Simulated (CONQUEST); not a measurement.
**KNbO3 under changes of volume**

One of the cells (12.976 Å³/atom); the others are scaled copies at fixed shape and fractional positions:

```
CELL_PARAMETERS angstrom
3.99600 0.00000 0.00000
0.00000 3.99600 0.00000
0.00000 0.00000 4.06300
ATOMIC_POSITIONS crystal
Nb 0.50000 0.50000 0.50000
K 0.00000 0.00000 0.98200
O 0.50000 0.00000 0.46000
O 0.00000 0.50000 0.46000
O 0.50000 0.50000 0.95600
```

Measurements of this composition are mostly on another form, of space group No. 38.

```yaml
Program: CONQUEST 1.3
Functional: PBE
Potentials_or_basis: PseudoDojo NC PBE, SZ, grid of 48 × 48 × 48 points
k_mesh: 7 × 7 × 7
Occupations: fermi-dirac, width 0.05 eV
Spin: no spin polarisation
```

| volume (Å³/atom) | energy over the lowest point (meV/atom) | pressure (GPa) | gap on the mesh (eV) |
| --- | --- | --- | --- |
| 12.197 | ? | ? | ? |
| 12.457 | 65.43 | 19.2 | 0.58 |
| 12.716 | 38.26 | 14.2 | 0.55 |
| 12.976 | 19.46 | 9.3 | 0.53 |
| 13.235 | 7.28 | 5.8 | 0.50 |
| 13.495 | 0.55 | 2.3 | 0.48 |
| 13.754 | 0.00 | -1.3 | 0.46 |

Question: What does the run at 12.197 Å³/atom give?

Answer: Energy over the lowest point 100.45 meV/atom; pressure 24.3 GPa; gap on the mesh 0.60 eV.

Worked out: A Birch-Murnaghan fit of order 3 (a polynomial in V^(-2/3)) to the other rows has its minimum at 13.67 Å³/atom with B0 = V·E''(V) = 157 GPa and B' = 5.9 at fixed shape and positions, which overstates the stiffness. It gives 101.23 meV/atom at 12.197 Å³/atom, against the run's 100.45, and -dE/dV = 25.1 GPa, against 24.3. A straight line through the other rows of the gap, of slope -1.21 eV per unit of ln V, extrapolates to 0.60 eV, against the run's 0.60.

Energies are extrapolated to zero smearing.

Caveats: the atomic basis is small; an odd mesh through Γ misses points on the zone boundary, where band edges often lie; the basis of atomic orbitals isn't converged, which shifts pressures, moduli and gaps; forces of over 1 eV/Å show positions far from the minimum, so gaps and moduli don't describe the material at rest (some runs); the real-space grid is too coarse here: the forces don't sum to zero and aren't listed, and the energy moves when atoms move against the grid (some runs). Spin-orbit coupling on Nb is left out.

Time and hardware: 7 timed runs behind this (PBE equation of state) took 47 to 70 s of wall time each (median 58 s), on one thread of Intel Xeon 6975P-C (Granite Rapids). Launch command: `OMP_NUM_THREADS=1 Conquest`. The hosts were shared with other jobs, which can slow a run.
